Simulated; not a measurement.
Input and command of a calculation (plane waves; scalar-relativistic PAW potentials unless the input names others):

```yaml
crystal:
  lattice:
    - [-2.5039917043, 0.0, 0.0]
    - [-1.2519958521, -2.1685204268, 0.0]
    - [0.0, 0.0, 19.3224]
  atoms:
    - { symbol: B, position: [0.3333333333, 0.3333333333, 0.6032946218] }
    - { symbol: B, position: [0.3333333333, 0.3333333333, 0.2585548379] }
    - { symbol: B, position: [0.6666666667, 0.6666666667, 0.086184946] }
    - { symbol: B, position: [0.6666666667, 0.6666666667, 0.4309247298] }
    - { symbol: "N", position: [0.3333333333, 0.3333333333, 0.086184946] }
    - { symbol: "N", position: [0.3333333333, 0.3333333333, 0.4309247298] }
    - { symbol: "N", position: [0.6666666667, 0.6666666667, 0.6032946218] }
    - { symbol: "N", position: [0.6666666667, 0.6666666667, 0.2585548379] }
basis:
  ecutwfc: 420
kpoints:
  mp_grid: { grid: [10, 10, 2] }
hamiltonian:
  xc: pbe
  dispersion: d3bj
scf:
  occupations: { method: gaussian, width: 0.05 }
  max_iter: 75
output:
  forces: true
  eigenvalues: true
  stress: true
total_charge: -6
```

```bash
dft run input.yaml --threads 2 --pin off --max-ram 5120MiB --backend cpu --events-out ev --progress --plain --runs-dir out
```

Abridged log:
```
Basis set: ecut = 420 eV, 2063 PW (Γ), exchange–correlation on 36×36×270 points (8 copies of the dense FFT grid, shifted against one another)
Bands: 27, of which v1, the nominal top of the filled ones, is band 19 counted from 1 (18 counted from 0)
Symmetry: 12 space group operations
k-points: 28 of 200
SCF iter   1: F=—  HF=-5051.719936 eV  |F-HF|=—  |Δ(HF+E_count)|=         —  Δρ=1.04e0  dr2=4.55e4  ethr=1.77e-3  ⟨swp⟩=41.9  Hψ=19972  notcnv=0  defer=69
SCF iter   2: F=—  HF=-58746.141083 eV  |F-HF|=—  |Δ(HF+E_count)|=    5.37e4  Δρ=1.31e0  dr2=7.44e4  ethr=1.77e-3  ⟨swp⟩=46.0  Hψ=41746  notcnv=339  defer=216
SCF iter   3: F=—  HF=-22087.240705 eV  |F-HF|=—  |Δ(HF+E_count)|=    3.67e4  Δρ=8.59e-1  dr2=3.16e4  ethr=1.77e-3  ⟨swp⟩=45.9  Hψ=27090  notcnv=69  defer=212
SCF iter   4: F=—  HF=-10330.889413 eV  |F-HF|=—  |Δ(HF+E_count)|=    1.18e4  Δρ=1.48e0  dr2=1.69e4  ethr=1.77e-3  ⟨swp⟩=41.5  Hψ=34900  notcnv=1  defer=217
SCF iter   5: F=—  HF=-5836.328268 eV  |F-HF|=—  |Δ(HF+E_count)|=    4.49e3  Δρ=6.62e-1  dr2=5.59e3  ethr=1.77e-3  ⟨swp⟩=45.0  Hψ=27807  notcnv=10  defer=215
SCF iter   6: F=—  HF=-5741.747328 eV  |F-HF|=—  |Δ(HF+E_count)|=    9.46e1  Δρ=4.35e-1  dr2=5.79e3  ethr=1.77e-3  ⟨swp⟩=32.1  Hψ=17070  notcnv=6  defer=226
SCF iter   7: F=—  HF=-4884.475101 eV  |F-HF|=—  |Δ(HF+E_count)|=    8.57e2  Δρ=8.84e-1  dr2=7.19e3  ethr=1.77e-3  ⟨swp⟩=35.2  Hψ=20159  notcnv=1  defer=231
SCF iter   8: F=—  HF=-4241.250670 eV  |F-HF|=—  |Δ(HF+E_count)|=    6.43e2  Δρ=5.96e-1  dr2=3.56e3  ethr=1.77e-3  ⟨swp⟩=27.9  Hψ=13539  notcnv=2  defer=217
   ...
SCF iter  33: F=—  HF=-2133.782372 eV  |F-HF|=—  |Δ(HF+E_count)|=   3.44e-1  Δρ=4.34e-3  dr2=7.33e-1  ethr=1.02e-3  ⟨swp⟩=4.5  Hψ=1347  notcnv=0  defer=66
SCF iter  34: F=—  HF=-2133.741384 eV  |F-HF|=—  |Δ(HF+E_count)|=   4.10e-2  Δρ=1.35e-3  dr2=7.80e-2  ethr=1.02e-3  ⟨swp⟩=2.6  Hψ=964  notcnv=0  defer=63
SCF iter  35: F=—  HF=-2133.737231 eV  |F-HF|=—  |Δ(HF+E_count)|=   4.15e-3  Δρ=4.20e-4  dr2=1.36e-3  ethr=2.05e-4  ⟨swp⟩=3.5  Hψ=989  notcnv=0  defer=66
SCF iter  36: F=—  HF=-2133.737160 eV  |F-HF|=—  |Δ(HF+E_count)|=   7.10e-5  Δρ=1.11e-4  dr2=8.50e-5  ethr=3.57e-6  ⟨swp⟩=2.5  Hψ=899  notcnv=0  defer=64
SCF iter  37: F=—  HF=-2133.737140 eV  |F-HF|=—  |Δ(HF+E_count)|=   2.00e-5  Δρ=3.79e-5  dr2=5.25e-6  ethr=2.24e-7  ⟨swp⟩=2.0  Hψ=794  notcnv=0  defer=63
SCF iter  38: F=—  HF=-2133.737139 eV  |F-HF|=—  |Δ(HF+E_count)|=   2.88e-7  Δρ=1.11e-5  dr2=3.49e-7  ethr=1.38e-8  ⟨swp⟩=2.5  Hψ=936  notcnv=0  defer=63
SCF iter  39: F=—  HF=-2133.737139 eV  |F-HF|=—  |Δ(HF+E_count)|=   4.42e-8  Δρ=3.34e-6  dr2=1.67e-7  ethr=9.18e-10  ⟨swp⟩=2.4  Hψ=1061  notcnv=0  defer=62
SCF iter  40: F=-2133.737139 eV  HF=-2133.737139 eV  |F-HF|=3.05e-8  |Δ(HF+E_count)|=   6.34e-9  Δρ=1.43e-6  dr2=3.20e-8  ethr=2.63e-10  ⟨swp⟩=17.6  Hψ=6197  notcnv=0
SCF 1 converged in 40 iterations: F = -2133.737139 eV  dr2 = 3.20e-8
SCF converged after 40 iterations
Free energy (F): -2133.737139 eV
Harris-Foulkes:  -2133.737139 eV  (|F-HF|=3.05e-8)
Internal energy: -2133.733692 eV  (E = F + TS)
E sigma→0 (E₀):  -2133.735416 eV
Entropy (-TS):   -0.003447 eV (-0.431 meV/atom)
Fermi energy:    6.781583 eV
  E_disp       = -0.988682  (pairwise vdW)
--- Forces (eV/Å), atoms counted from 1 ---
  atom   1  B      0.00000000     0.00000000     0.30858180
  atom   2  B      0.00000000     0.00000000     0.00696853
  atom   3  B      0.00000000     0.00000000    -0.30858180
  atom   4  B      0.00000000     0.00000000    -0.00696853
  atom   5  N      0.00000000     0.00000000     0.47410865
  atom   6  N      0.00000000     0.00000000     0.09108416
  atom   7  N      0.00000000     0.00000000    -0.47410865
  atom   8  N      0.00000000     0.00000000    -0.09108416
--- Stress (GPa, compression-positive) ---
       -7.543455       0.000000       0.000000
        0.000000      -7.543455       0.000000
        0.000000       0.000000      -8.874900
  P = ⅓ Tr σ = -7.9873 GPa (-79.873 kbar)
```

What should be changed?

The fault is a net charge on a solid that should be neutral, 6 electrons a cell too many, offset by a uniform background, so that energy and pressure hang on that convention (total_charge: not typed → -6, the first being the value of the sound run). Setting it back cures it. The run converged all the same, with a total energy on another zero, pressure -7.99 GPa (with the neutralising background of the charged cell), largest force 0.474 eV/Å, no gap on the mesh, so convergence alone doesn't show that an input is right. A reference run from the same start on usual settings converged with pressure 0.60 GPa, largest force 0.024 eV/Å, gap on the mesh 4.34 eV.

It took 13 s on 2 threads of AMD EPYC 9R45 96-Core Processor (Zen 5), with other jobs on the host, peak memory 0.43 GiB.